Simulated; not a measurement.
Crystal: TiTeSe.

```xyz
3
Lattice="3.6851 0.0000 0.0000 -1.8426 3.1914 0.0000 0.0000 0.0000 6.6348" Properties=species:S:1:pos:R:3 pbc="T T T"
Te    1.8426    1.0638    1.6698
Se    0.0000    2.1276    5.1062
Ti    0.0000    0.0000    6.4935
```

The cell comes from a database or a generator and needn't be the stable form of this composition.

| Property | Result |
| --- | --- |
| Program | unnamed code |
| Task | single point |
| Functional | PBEsol |
| Potentials or basis | all-electron LAPW, scalar-relativistic |
| Cutoff | 270 eV (chosen from the basis error) |
| Basis error allowed | 0.001 eV/atom |
| k mesh | 8 × 8 × 4 |
| Occupations | fermi-dirac, width 0.05 eV |
| Spin | no spin polarisation |

On this cell: pressure -2.7 GPa; largest force 0.104 eV/Å; band gap on the k mesh none (metal or under the smearing width).

The same run follows on a disturbed copy (atoms moved at random, drawn with an rms of 0.05 Å):

```
CELL_PARAMETERS angstrom
3.68513 0.00000 0.00000
-1.84256 3.19141 0.00000
0.00000 0.00000 6.63475
ATOMIC_POSITIONS crystal
Te 0.67462 0.33907 0.24812
Se 0.32357 0.64340 0.76256
Ti 0.01716 0.99955 0.98242
```

Problem. What does the disturbed cell give?

Solution. The energy (extrapolated to zero smearing) moves by +14.9 meV/atom; pressure -2.9 GPa; largest force 0.768 eV/Å; band gap on the k mesh none (metal or under the smearing width).

Forces on the atoms (eV/Å):
```
Te   0.061 -0.153  0.281
Se   0.109  0.279  0.456
Ti  -0.171 -0.126 -0.738
```

Stress tensor (GPa, compression positive):
```
-3.90 -0.01 -0.09
-0.01 -3.15 -1.34
-0.09 -1.34 -1.57
```

Caveats: this functional lacks dispersion, which binds the layers, so the pressure and a relaxed spacing across them are unreliable (some runs).

Of two timed runs behind this (PBEsol single point; inputs of 3 atoms), the shorter took 14 s of wall time and the longer 62 s, on 2 threads of Intel Xeon Platinum 8488C (Sapphire Rapids). Launch command: `dft run input.yaml --threads 2 --pin off --max-ram 8192MiB --backend cpu --events-out ev --progress --plain --runs-dir out`. The hosts were shared, so the times are rough. The program was a development build.
